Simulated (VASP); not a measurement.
Runs of VASP 6.6.1 on RbGe. The structure is cubic, space group Fm-3m (No. 225). Conventional cell: a = 7.089 Å, b = 7.089 Å, c = 7.089 Å, α = 90.00°, β = 90.00°, γ = 90.00°. Rb (site symmetry m-3m) is surrounded by 6 Ge at 3.54 Å. Around Ge (site symmetry m-3m) lie 6 Rb at 3.54 Å. The cell comes from a database or a generator and needn't be the stable form of this composition.

```tsv
cell	gap on the mesh (eV)	pressure (GPa)
Fm-3m, 44.53 Å³/atom	none	0.1
Fm-3m, 40.82 Å³/atom	none	(a)
Fm-3m, 46.39 Å³/atom	none	-0.3
Fm-3m, 48.24 Å³/atom	none	-0.6
```

Alike in all rows: task single point; level PBE+D4; potentials or basis VASP PAW PBE potentials, release 64 (Rb_sv, Ge_d); no spin polarisation; k mesh 6 × 6 × 6; cutoff (eV) 520; smearing gaussian 0.1 eV.

Q: Fill in the values left out.

A: (a) 1.3.

Caveats: pairwise dispersion overbinds metals, which lowers pressure and volume.

A k mesh can miss the band edges, and the runs leave out spin-orbit coupling on Ge, Rb.

A gap of «none» marks a metal or a gap under the smearing width.

Time and hardware: 4 timed runs behind this (PBE+D4 single point; inputs of 2 atoms) needed 15 to 39 s of wall time each, on one MPI rank of AMD EPYC 9R14 (Zen 4). Launch command: `mpirun -np 1 vasp_std > vasp.out`. The hosts were shared, so the times are rough.
